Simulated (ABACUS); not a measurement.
## BaO under changes of volume

One of the cells (21.008 Å³/atom); the others are scaled copies at fixed shape and fractional positions:

```
Ba O
1.0
     3.81863    0.00000    0.00000
    -1.90932    3.30703    0.00000
     0.00000    0.00000    6.65420
Ba O
2 2
Direct
  0.66667 0.33333 0.75000
  0.33333 0.66667 0.25000
  0.00000 0.00000 0.00000
  0.00000 0.00000 0.50000
```

The cell comes from a database or a generator and needn't be the stable form of this composition.

```yaml
Program: ABACUS 3.10.1
Functional: PBE
Potentials_or_basis: PseudoDojo NC SR 0.4.1 PBE standard
Cutoff: 1143 eV
Density_cutoff: 4572 eV
Basis: plane waves
k_mesh: 8 × 8 × 4
Occupations: fermi-dirac, width 0.05 eV
Spin: no spin polarisation
```

```tsv
volume (Å³/atom)	energy over the lowest point (meV/atom)	pressure (GPa)	gap on the mesh (eV)
19.747	?	?	?
20.168	9.66	3.4	2.45
20.588	2.82	1.8	2.44
21.008	0.00	0.3	2.44
21.428	0.78	-1.0	2.43
21.848	4.80	-2.1	2.42
22.268	11.72	-3.2	2.41
```

Q: What does the run at 19.747 Å³/atom give?

A: Energy over the lowest point 20.96 meV/atom; pressure 5.2 GPa; gap on the mesh 2.46 eV.

Worked out: A Birch-Murnaghan fit of order 3 (a polynomial in V^(-2/3)) to the other rows has its minimum at 21.12 Å³/atom with B0 = V·E''(V) = 67 GPa and B' = 4.4 at fixed shape and positions, which overstates the stiffness. It gives 21.01 meV/atom at 19.747 Å³/atom, against the run's 20.96, and -dE/dV = 5.2 GPa, against 5.2. A straight line through the other rows of the gap, of slope -0.389 eV per unit of ln V, extrapolates to 2.46 eV, against the run's 2.46.

Energies are extrapolated to zero smearing.

Caveats: this release of the barium file is off; spin-orbit coupling is left out, which moves the levels of the heavy elements.

A mesh can miss the band edges.

Timing: 7 timed runs behind this (PBE equation of state; inputs of 4 atoms) needed 21 to 23 s of wall time each (median 22 s), on 4 MPI ranks of Intel Xeon Platinum 8375C (Ice Lake). Launch command: `OMP_NUM_THREADS=1 mpirun -np 4 abacus > log`. The hosts were shared, so the times are rough.
